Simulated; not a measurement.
The following input was run with an electronic-structure code.

```yaml
crystal:
  lattice:
    - [2.655, -6.2425, 0.0]
    - [2.655, 6.2425, 0.0]
    - [0.0, 0.0, 4.65]
  atoms:
    - { symbol: Ba, position: [0.868, 0.132, 0.75] }
    - { symbol: Ba, position: [0.132, 0.868, 0.25] }
    - { symbol: Sn, position: [0.575, 0.425, 0.75] }
    - { symbol: Sn, position: [0.425, 0.575, 0.25] }
basis:
  ecutwfc: 500
kpoints:
  mp_grid: { grid: [10, 10, 10] }
hamiltonian:
  xc: r2scan
scf:
  occupations: { method: gaussian, width: 0.1 }
output:
  forces: true
  stress: true
  eigenvalues: true
  populations: true
```

Command:
```bash
dft run input.yaml --threads 1 --pin off --max-ram 2560MiB --backend cpu --events-out ev --progress --plain --runs-dir out
```

Theory: DFT r2SCAN, scalar-relativistic, plane waves, PAW.

Abridged output (final results; tables in files aren't shown):

```
SCF 1 converged in 8 iterations: F = -24009.558617 eV  dr2 = 1.44e-8
SCF converged after 8 iterations
Free energy (F): -24009.558617 eV
Harris-Foulkes:  -24009.558617 eV  (|F-HF|=1.26e-9)
Internal energy: -24009.553999 eV  (E = F + TS)
E sigma→0 (E₀):  -24009.556308 eV
Entropy (-TS):   -0.004618 eV (-1.154 meV/atom)
Fermi energy:    8.824879 eV
--- Per-component energies (eV) ---
  E_band       = -342.923084
  E_kinetic    = 713.025846
  E_local      = -3086.024088  (includes V_loc(G=0)·N_el)
  E_nonlocal   = 46.270706
  E_hartree    = 1631.758396
  E_xc         = -1063.663806
  E_vxc        = -504.343840  (∫ρ·V_xc dr)
  E_paw        = -18824.430004  (= ΣΔE_a)
  E_vpaw       = -802.997107  (= ΣTr[D̂ρ^β])
  E_aug_tail   = -0.000002  (compensation charges beyond the density's cutoff)
  E_vtau       = 27.632688  (kinetic-family band-sum trace: ∫τ·v_τ [+ j·A + Jᵃ·Aᵃ] dr)
  E_ewald      = -3428.102518
  E_core_change = 1.611472  (= ΣΔE_core)
  E_smearing   = -0.004618  (= −TS)
--- Forces (eV/Å), atoms counted from 1 ---
  atom   1  Ba     0.00000000     0.13524566     0.00000000
  atom   2  Ba     0.00000000    -0.13524566     0.00000000
  atom   3  Sn     0.00000000     0.15364025     0.00000000
  atom   4  Sn     0.00000000    -0.15364025     0.00000000
--- Stress (GPa, compression-positive) ---
        1.544565       0.000000       0.000000
        0.000000       0.902443       0.000000
        0.000000       0.000000       1.294002
  P = ⅓ Tr σ = 1.2470 GPa (12.470 kbar)
--- Band table (eV; the first three rows and the last of 186) ---
  k-point 0: bands = ["-20.6228", "-20.5516", "-13.1213", "-13.0239", "-12.9368", "-12.9360", "-12.8755", "-12.8516", "-12.8398", "-12.8218", "-12.8005", "-12.7765", "-5.7705", "-5.4456", "-5.4437", "-5.4390", "-5.2431", "-5.2138", "-0.3525", "3.0100", "7.0951", "7.1416", "7.5486", "8.5375", "9.3654", "10.0778", "10.7084", "10.9548", "11.4859"]
  k-point 1: bands = ["-20.6201", "-20.5524", "-13.1187", "-13.0173", "-12.9419", "-12.9369", "-12.8801", "-12.8539", "-12.8366", "-12.8210", "-12.8001", "-12.7772", "-5.7583", "-5.4644", "-5.4391", "-5.4349", "-5.2516", "-5.2414", "-0.2684", "3.0001", "6.9844", "7.1162", "7.1566", "9.0339", "9.0696", "10.0236", "10.5359", "10.8921", "11.3242"]
  k-point 2: bands = ["-20.6127", "-20.5550", "-13.1103", "-12.9993", "-12.9587", "-12.9367", "-12.8906", "-12.8610", "-12.8302", "-12.8191", "-12.7992", "-12.7792", "-5.7242", "-5.5115", "-5.4272", "-5.4240", "-5.3119", "-5.2780", "-0.0231", "2.9112", "6.2843", "7.0598", "7.2958", "8.4942", "9.4776", "9.6185", "10.3111", "10.6972", "12.0218"]
  k-point 185: bands = ["-20.5772", "-20.5772", "-13.0446", "-13.0446", "-12.9236", "-12.9236", "-12.9174", "-12.9174", "-12.8170", "-12.8170", "-12.7906", "-12.7906", "-5.7930", "-5.7930", "-5.3991", "-5.3991", "-5.2550", "-5.2550", "1.6308", "1.6308", "5.9251", "5.9251", "7.5269", "7.5269", "9.5713", "9.5713", "10.9661", "10.9661", "11.0229"]
--- Löwdin populations: 4 sites ---
  site symbol q [e]
     0     Ba      8.4158
     1     Ba      8.4158
     2     Sn     15.2135
     3     Sn     15.2135
  spilling = 0.015449 (of n_electrons = 48.000000)
```

The run converged.

The run took 2.1 min on 1 thread of Arm Neoverse V1 (shared host), peak memory 1.2 GiB.